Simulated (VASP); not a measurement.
**HoSb under changes of volume**

One of the cells (29.369 Å³/atom); the others are scaled copies at fixed shape and fractional positions:

```
CELL_PARAMETERS angstrom
0.00000 3.08530 3.08530
3.08530 0.00000 3.08530
3.08530 3.08530 0.00000
ATOMIC_POSITIONS crystal
Ho 0.00000 0.00000 0.00000
Sb 0.50000 0.50000 0.50000
```

| Quantity | Value |
| --- | --- |
| Program | VASP 6.6.1 |
| Functional | PBE |
| Potentials or basis | VASP PAW PBE potentials, release 64 (Ho, Sb) |
| Cutoff | 520 eV |
| k mesh | 8 × 8 × 8 |
| Occupations | fermi-dirac, width 0.05 eV |
| Spin | collinear spin, ferromagnetic start |
| Starting moments | [4.0, 0.0] μB |

| volume (Å³/atom) | energy over the lowest point (meV/atom) | pressure (GPa) | moment (μB per cell) |
| --- | --- | --- | --- |
| 27.066 | 37.98 | 7.6 | 3.82 |
| 27.642 | ? | ? | ? |
| 28.217 | 34.98 | 4.8 | 3.72 |
| 29.369 | 9.46 | 2.3 | 3.71 |
| 29.945 | 2.89 | 1.3 | 3.70 |
| 30.521 | 0.00 | 0.3 | 3.70 |

Q: What does the run at 27.642 Å³/atom give?

A: Energy over the lowest point 54.78 meV/atom; pressure 6.2 GPa; moment 3.72 μB per cell.

The energies don't lie on one smooth curve, so no fit is given. The run at 27.066 Å³/atom lies farthest off, from a change of basis, grid or state.

Energies are extrapolated to zero smearing.

Caveats: the magnetic or orbital state may not be the lowest; without U or exact exchange the f levels are misplaced, which can close gaps and shift moments and volumes.

Run times: 6 timed runs behind this (PBE equation of state; inputs of 2 atoms) needed 2.6 to 4 min of wall time each (median 3 min), on one MPI rank of Intel Xeon Platinum 8488C (Sapphire Rapids). Launch command: `mpirun -np 1 vasp_std > vasp.out`. The hosts were shared with other jobs, which can slow a run.
